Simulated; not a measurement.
**ZrCl2 (R3m), an elastic constant from a strain scan**

Theory: DFT PBE+D3(BJ), scalar-relativistic, plane waves, PAW. Cutoff 420 eV, Γ-centred 9×9×9 k-points, Gaussian smearing of 0.05 eV. No spin polarisation. Energies are free energies at this smearing, counted from the undisturbed cell; pressure is positive in compression.

Zero of the scan (as given, not relaxed at this level; it stands at 0.3 GPa, and it needn't be the usual structure):

```xyz
3
Lattice="1.6910 0.9763 6.4600 -1.6910 0.9763 6.4600 0.0000 -1.9526 6.4600" Properties=species:S:1:pos:R:3 pbc="T T T"
Zr    0.0000    0.0000    0.0000
Cl    0.0000    0.0000   11.2210
Cl    0.0000    0.0000   14.6125
```

The cell is strained by ε times the Voigt pattern (0, 1, 0, 0, 0, 0) (xx, yy, zz, yz, xz, xy; engineering shear) with fractional coordinates fixed. The cell holds 3 atoms in V0 = 63.99 Å³. The stress column is τ = (1/V0) dE/dε, got from the stress tensor σ (compression positive) at each point as −det(1 + εP) σ : P(1 + εP)⁻¹, with P the pattern as a tensor.

```csv
ε,ΔE (meV/atom),τ (GPa)
-0.0400,?,?
-0.0200,4.701,-3.542
0.0000,0.000,-0.070
0.0100,0.956,1.487
0.0300,8.717,4.272
```

Q: Which combination of elastic constants does this scan measure, and how large is it?

A: For small ε, τ = τ0 + Kε with K = pᵀCp, which for this pattern is C22 in the Cartesian frame shown. The parabola through τ at ε = -0.0200, 0 and 0.0100 has slope K = 162 GPa at zero. The energies per cell, E = NΔE, of the same two points give K = 2[E(ε₊)/ε₊ − E(ε₋)/ε₋]/[(ε₊ − ε₋)V0] = 166 GPa, in agreement. These are clamped-ion values.

Q: Predict the withheld row at ε = -0.0400 from the harmonic law, and compare.

A: ΔE = V0(τ0 ε + Kε²/2)/N = 17.596 meV/atom and τ = -6.54 GPa. The calculation gives 19.322 meV/atom and -7.53 GPa: the energy lies 10 % above the harmonic value, as bonds stiffen under compression.

Forces appear on the atoms along this scan, and letting them relax would lower the energy and soften the response.

Cost: 5 of the runs behind this (PBE+D3(BJ) single point; inputs of 3 atoms) took 7.8 to 22 s of wall time each (median 19 s), on one thread (processor not recorded). The program was a development build.
